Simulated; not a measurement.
## Straining AlGaN$_{2}$

Computed with an electronic-structure code, DFT r2SCAN, scalar-relativistic, plane waves, PAW. Settings: 500 eV cutoff, 12×12×6 k-mesh, Gaussian smearing of 0.02 eV, no spin polarisation.

Reference structure (relaxed):

```yaml
crystal:
  lattice:
    - [3.14336, 0.00000, 0.00000]
    - [-1.57168, 2.72223, 0.00000]
    - [0.00000, 0.00000, 5.09305]
  atoms:
    - { symbol: Al, position: [0.00000, 0.00000, 0.99931] }
    - { symbol: Ga, position: [0.66667, 0.33333, 0.49730] }
    - { symbol: N, position: [0.66667, 0.33333, 0.11220] }
    - { symbol: N, position: [0.00000, 0.00000, 0.62758] }
```

Deformation: c alone is stretched, the rest of the cell is held and the atoms relax, all within the symmetry that the strain leaves. Energies are extrapolated to zero smearing. Stress is positive in compression, on the Cartesian axes of the cell above. Gaps are generalised Kohn–Sham gaps over the whole zone.

Strains computed: -6.0, -4.0, -2.0, +2.0, +4.0, +6.0 %.

Q: At which strain does the energy stand 5.6 meV/atom over the relaxed crystal with σxx = 2.20, σyy = 2.20, σzz = 8.21 GPa?

A: -2.0 %. The gap there is 3.58 eV against 3.39 unstrained.

Timing: 14 of the runs behind this (inputs of 4 atoms) took 16 s to 3.1 min of wall time each (median 38 s), on one thread of Arm Neoverse V1 or Intel Xeon at 2.5 GHz (Skylake/Cascade Lake). The hosts were shared, and the program was a development build.
